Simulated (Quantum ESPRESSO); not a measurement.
Set up this calculation in Quantum ESPRESSO 7.5, as the native input.

```
Task                : dielectric tensor
Functional          : BLYP
Potentials or basis : GBRV 1.5 PBE
Cutoff              : 612 eV
Density cutoff      : 4898 eV
k mesh              : 4 × 4 × 4, shifted
Occupations         : fermi-dirac, width 0.05 eV
Spin                : no spin polarisation
Mixing beta         : 0.5
Most SCF iterations : 120
SCF threshold       : 6e-10 Ry
```

The system is Mg2Ge.

```
Ge Mg
1.0
     0.00000    3.18900    3.18900
     3.18900    0.00000    3.18900
     3.18900    3.18900    0.00000
Ge Mg
1 2
Direct
  0.00000 0.00000 0.00000
  0.75000 0.75000 0.75000
  0.25000 0.25000 0.25000
```

One way to write it, as run:

pw.in

```
&CONTROL
  calculation = 'scf'
  prefix = 'pwscf'
  outdir = './tmp'
  pseudo_dir = './pseudo'
  tprnfor = .true.
  tstress = .true.
  disk_io = 'low'
/
&SYSTEM
  ibrav = 0
  nat = 3
  ntyp = 2
  ecutwfc = 45
  ecutrho = 360
  nbnd = 25
  input_dft = 'blyp'
  occupations = 'smearing'
  smearing = 'fd'
  degauss = 0.00367493
/
&ELECTRONS
  conv_thr = 6d-10
  electron_maxstep = 120
  mixing_beta = 0.5
/
ATOMIC_SPECIES
Ge    72.6300 ge_pbe_v1.4.uspp.F.UPF
Mg    24.3050 mg_pbe_v1.4.uspp.F.UPF
CELL_PARAMETERS bohr
   0.0000000000    6.0263366114    6.0263366114
   6.0263366114    0.0000000000    6.0263366114
   6.0263366114    6.0263366114    0.0000000000
ATOMIC_POSITIONS bohr
Ge     0.0000000000    0.0000000000    0.0000000000
Mg     9.0395049171    9.0395049171    9.0395049171
Mg     3.0131683057    3.0131683057    3.0131683057
K_POINTS automatic
4 4 4 1 1 1
```

gamma.in

```
&CONTROL
  calculation = 'bands'
  prefix = 'pwscf'
  outdir = './tmp'
  pseudo_dir = './pseudo'
  disk_io = 'low'
  verbosity = 'high'
/
&SYSTEM
  ibrav = 0
  nat = 3
  ntyp = 2
  ecutwfc = 45
  ecutrho = 360
  nbnd = 25
  input_dft = 'blyp'
  occupations = 'smearing'
  smearing = 'fd'
  degauss = 0.00367493
/
&ELECTRONS
  conv_thr = 1d-08
  electron_maxstep = 120
  mixing_beta = 0.5
  diago_full_acc = .true.
  startingwfc = 'random'
/
ATOMIC_SPECIES
Ge    72.6300 ge_pbe_v1.4.uspp.F.UPF
Mg    24.3050 mg_pbe_v1.4.uspp.F.UPF
CELL_PARAMETERS bohr
   0.0000000000    6.0263366114    6.0263366114
   6.0263366114    0.0000000000    6.0263366114
   6.0263366114    6.0263366114    0.0000000000
ATOMIC_POSITIONS bohr
Ge     0.0000000000    0.0000000000    0.0000000000
Mg     9.0395049171    9.0395049171    9.0395049171
Mg     3.0131683057    3.0131683057    3.0131683057
K_POINTS crystal
1
0.0 0.0 0.0 1
```

scf2.in

```
&CONTROL
  calculation = 'scf'
  prefix = 'pwscf'
  outdir = './tmp'
  pseudo_dir = './pseudo'
  tprnfor = .true.
  tstress = .true.
  disk_io = 'low'
/
&SYSTEM
  ibrav = 0
  nat = 3
  ntyp = 2
  ecutwfc = 45
  ecutrho = 360
  nbnd = 25
  input_dft = 'blyp'
  occupations = 'fixed'
/
&ELECTRONS
  conv_thr = 1d-13
  electron_maxstep = 120
  mixing_beta = 0.5
  startingpot = 'file'
/
ATOMIC_SPECIES
Ge    72.6300 ge_pbe_v1.4.uspp.F.UPF
Mg    24.3050 mg_pbe_v1.4.uspp.F.UPF
CELL_PARAMETERS bohr
   0.0000000000    6.0263366114    6.0263366114
   6.0263366114    0.0000000000    6.0263366114
   6.0263366114    6.0263366114    0.0000000000
ATOMIC_POSITIONS bohr
Ge     0.0000000000    0.0000000000    0.0000000000
Mg     9.0395049171    9.0395049171    9.0395049171
Mg     3.0131683057    3.0131683057    3.0131683057
K_POINTS automatic
4 4 4 1 1 1
```

ph.in

```
dielectric of Mg2Ge
&INPUTPH
  prefix = 'pwscf'
  outdir = './tmp'
  tr2_ph = 1d-18
  fildyn = 'dyn'
  niter_ph = 90
  alpha_mix(1) = 0.7
  epsil = .true.
  trans = .false.
  zeu = .true.
/
0.0000000000 0.0000000000 0.0000000000
```

Potentials or basis: GBRV 1.5 PBE.

Command:

```bash
$ OMP_NUM_THREADS=1 pw.x -in pw.in > pw.out
$ OMP_NUM_THREADS=1 pw.x -in gamma.in > gamma.out
$ OMP_NUM_THREADS=1 pw.x -in scf2.in > scf2.out
$ OMP_NUM_THREADS=1 ph.x -in ph.in > ph.out
```

Results of the run:

| Item | Value |
| --- | --- |
| Pressure | 2.1 GPa |
| Electronic dielectric tensor (diagonal) | 17.98 |
| Born charges (mean of the diagonal) | Ge -3.96; Mg +1.87 e |

Caveat: the mesh is thin for the dielectric tensor, Born charges and intensities, which usually come out too large; the potentials were made for another functional, which shifts forces and pressure; the Born charges break their sum rule by 0.23 e, a sign of too thin a mesh.

It took 3.7 min on 1 thread of AMD EPYC 7R43 64-Core Processor (Zen 3) (shared host), peak memory 0.23 GiB.
